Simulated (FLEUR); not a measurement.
**TiTe: equation of state with r2SCAN**

The system is TiTe.

```
CELL_PARAMETERS angstrom
3.84200 0.00000 0.00000
-1.92100 3.32727 0.00000
0.00000 0.00000 6.40300
ATOMIC_POSITIONS crystal
Te 0.66667 0.33333 0.75000
Te 0.33333 0.66667 0.25000
Ti 0.00000 0.00000 0.50000
Ti 0.00000 0.00000 0.00000
```

```json
{
  "Program": "FLEUR MaX-R8.1 (later development tree)",
  "Task": "equation of state",
  "Functional": "r2SCAN",
  "Potentials or basis": "all-electron",
  "Basis": "FLAPW",
  "Kmax": "4.34 1/bohr",
  "k mesh": "8 × 8 × 4",
  "Occupations": "fermi-dirac, width 0.05 eV",
  "Spin": "no spin polarisation"
}
```

- Equilibrium volume: 22.02 Å³/atom (rough: see the caveat)
- Bulk modulus at fixed shape and positions: 89 GPa (rough)

Energy against volume, from the lowest point:
```csv
volume (Å³/atom),energy (meV/atom)
19.235,123.08
19.644,85.82
20.463,33.41
21.281,5.89
21.691,0.00
```

Caveat: the minimum lies near or beyond the end of the volumes run; the meta-GGA is that of a development version, with a GGA for the radial functions and cores and without core tails; the cell was scaled at fixed shape and fractional positions, which overstates the stiffness of a crystal with free parameters, most of all of layers and chains. Spin-orbit coupling is left out, which matters for the levels of Te.
